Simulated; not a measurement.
AlGaAs2: frozen normal mode

Computed with an electronic-structure code, DFT PBEsol, scalar-relativistic, plane waves, PAW. Cutoff 420 eV, Γ-centred 12×12×12 k-points, Gaussian smearing of 0.05 eV. No spin polarisation. Energies are free energies at this smearing, counted from the undisturbed cell; pressure is positive in compression.

The starting cell (relaxed at this level; it needn't be the usual structure):

```
CELL_PARAMETERS angstrom
2.00427 1.15717 6.54431
-2.00427 1.15717 6.54431
0.00000 -2.31433 6.54431
ATOMIC_POSITIONS crystal
Al 0.99977 0.99977 0.99977
Ga 0.50013 0.50013 0.50013
As 0.12500 0.12500 0.12500
As 0.62509 0.62509 0.62509
```

A zone-centre mode of this cell is frozen in: each atom moves by x times its row below, so x is the largest displacement.
```
atom ux uy uz
 Al1  0.000   0.986  0.000
 Ga2  0.000  -0.726  0.000
 As3  0.000  -0.680  0.000
 As4  0.000   1.000  0.000
```

| x (Å) | ΔE (meV/cell) | force along the mode (eV/Å) | pressure (GPa) | gap on the mesh (eV) |
| --- | --- | --- | --- | --- |
| -0.1200 | 18.8 | 0.32 | -0.1 | 0.81 |
| -0.0900 | 10.5 | 0.24 | -0.1 | 0.82 |
| -0.0600 | 4.6 | 0.16 | 0.0 | 0.82 |
| -0.0300 | 1.2 | 0.08 | 0.0 | 0.82 |
| 0.0000 | 0.0 | 0.00 | 0.0 | 0.82 |
| 0.0300 | 1.2 | -0.08 | 0.0 | 0.82 |
| 0.0600 | 4.6 | -0.16 | 0.0 | 0.82 |
| 0.0900 | 10.5 | -0.24 | -0.1 | 0.82 |
| 0.1050 | 14.4 | -0.28 | -0.1 | 0.81 |
| 0.1200 | 18.8 | -0.32 | -0.1 | 0.80 |

Run times: 10 of the runs behind this (PBEsol single point; inputs of 4 atoms) needed 14 to 29 s of wall time each (median 27 s), on 1 to 2 threads of AMD EPYC 9R45 (Zen 5) or Intel Xeon 6975P-C (Granite Rapids). Launch command of the longest: `dft run input.yaml --threads 2 --pin off --max-ram 5120MiB --backend cpu --events-out ev --progress --plain --runs-dir out`. The hosts were shared, and the program was a development build.
